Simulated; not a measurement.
A vibration from a frozen displacement in AlGaN2

Theory: DFT PBE, scalar-relativistic, plane waves, PAW. The runs took a 420 eV cutoff, a Γ-centred 12×12×6 mesh and Gaussian smearing (0.05 eV). No spin polarisation. Energies are free energies at this smearing, counted from the undisturbed cell; pressure is positive in compression.

Reference structure (relaxed at this level; it needn't be the usual structure):

```xyz
4
Lattice="3.1722 0.0000 0.0000 -1.5861 2.7472 0.0000 0.0000 0.0000 5.1428" Properties=species:S:1:pos:R:3 pbc="T T T"
Al    3.1722    0.0000    5.1392
Ga    1.5861    0.9157    2.5574
N     1.5861    0.9157    0.5743
N     3.1722    0.0000    3.2305
```

Atom 3 (N) is moved by x along the Cartesian unit vector (-0.826, -0.477, -0.301); the cell and all other atoms stay fixed. The cell's volume is 44.82 Å³; the moved atoms weigh 14.007 u together and the others 110.712 u.

```
  x (Å)  ΔE (meV/cell) total force on the moved atoms along the move (eV/Å) pressure (GPa)
-0.2000         207.85                                                1.7768          1.6417
-0.1500         125.71                                                1.4940          1.0015
-0.1000          60.07                                                1.1143          0.4841
-0.0500          16.14                                                0.6224          0.1349
 0.0000           0.00                                               -0.0004          0.0047
 0.0500          18.75                                               -0.7777          0.1505
 0.1000          80.83                                               -1.7388          0.6370
 0.1500         196.31                                               -2.9212          1.5379
 0.1750         277.80                                               -3.6098          2.1697
 0.2000         377.42                                               -4.3727          2.9377
```

**Question.** What frequency belongs to this motion?

**Answer.** The force constant is k = −dF/dx = 14.002 eV/Å², from the parabola through x = -0.0500, 0 and 0.0500. In every cell the moved atoms swing against the rest, so the mass is μ = m₁m₂/(m₁ + m₂) = 12.434 u, and ν̃ = 521.5 cm⁻¹ × √(|k|/μ) = 553 cm⁻¹. The pattern needn't be a normal mode: ν̃² is then a weighted mean of the squared nonzero frequencies at the zone centre of this cell, taken without macroscopic field, so it lies between the lowest and the highest of them.

**Question.** How far does the harmonic law reach?

**Answer.** At x = -0.200 Å, kx²/2 = 280.03 meV against the computed 207.85 meV (-25.8 %): the well softens in this direction at large amplitude.

Cost: 10 runs of about 1.4 core-minutes in all, on Intel Xeon 6975P-C (Granite Rapids) (shared hosts).

The displacement carries the nitrogen straight towards one of its aluminium neighbours, and the well is clearly lopsided. At every matched amplitude the inward move costs more energy than the outward one, reaching 377.42 against 207.85 meV at the ends of the scan. Moving inward compresses a short, polar-covalent Al–N bond head-on, where overlap repulsion between the closed shells rises steeply. Moving outward stretches that bond and brings the nitrogen towards the face formed by its other three cation neighbours, which it meets only obliquely. The softening is therefore one side of a mainly cubic anharmonicity, with stiffening on the other, and not a general weakening of the lattice.

The pressure rises for both signs of the displacement, so the cell would lower its energy by expanding while the atom is displaced. This implies that the restoring force constant falls with increasing volume, the usual behaviour of a bond-stretching motion. A scan along this single bond doesn't establish whether the Al–N or the Ga–N contacts are the stiffer.
